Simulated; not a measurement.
A relaxed cell of Al3Pt2 is given with its symmetry left out. It was relaxed at this level from a Materials Project cell.

These are results of DFT PBE, scalar-relativistic, plane waves, PAW, not measurements. Cutoff 420 eV, Γ-centred mesh, Gaussian smearing, no spin polarisation.

```
Al Pt
1.0
     4.24210    0.00000    0.00000
    -2.12105    3.67377    0.00000
     0.00000    0.00000    5.23107
Al Pt
3 2
Direct
  0.00000 0.00000 0.00000
  0.33333 0.66667 0.64691
  0.66667 0.33333 0.35309
  0.33333 0.66667 0.16681
  0.66667 0.33333 0.83319
```

The zero of energy is the elements' standard structures at the same level; no fitted shifts are applied.

Task: What space group does it have?

Result: P-3m1 (No. 164). Conventional cell: a = 4.242 Å, c = 5.231 Å. Around Al on a site of symmetry -3m lie 6 Pt at 2.60 Å and 6 Al at 3.07 Å; Al on a site of symmetry 3m has 5 Pt at 2.51–2.72 Å, 3 Al at 2.89 Å and 3 Al at 3.07 Å; Pt has 8 Al at 2.51–2.72 Å and 3 Pt at 3.01 Å.

Task: How far does it lie from the elements in energy?

Result: −0.98 eV/atom. It lies below the elements, which doesn't yet make it stable against other compounds or structures.

Task: Is it a metal?

Result: Yes, bands cross the Fermi level on the 12×12×8 mesh.

The last run used a 12×12×8 mesh (in the run's order of axes) for its 5-atom cell and Gaussian smearing of 0.10 eV. Spin–orbit coupling, which can matter for Pt, is left out. Symmetry constrained the relaxation, so the result can be a saddle point.

Wall-clock times with 5 atoms in the input, where recorded: PBE single point, 2.4 s; PBE cell relaxation (2 runs), 11 to 48 s each. They ran on one thread of Arm Neoverse V2. Launch command: `dft run input.yaml --threads 1 --pin off --max-ram 2560MiB --backend cpu --events-out ev --progress --plain --runs-dir out`. The times give a sense of scale, and aren't a controlled comparison. The hosts were shared, and the program was a development build.
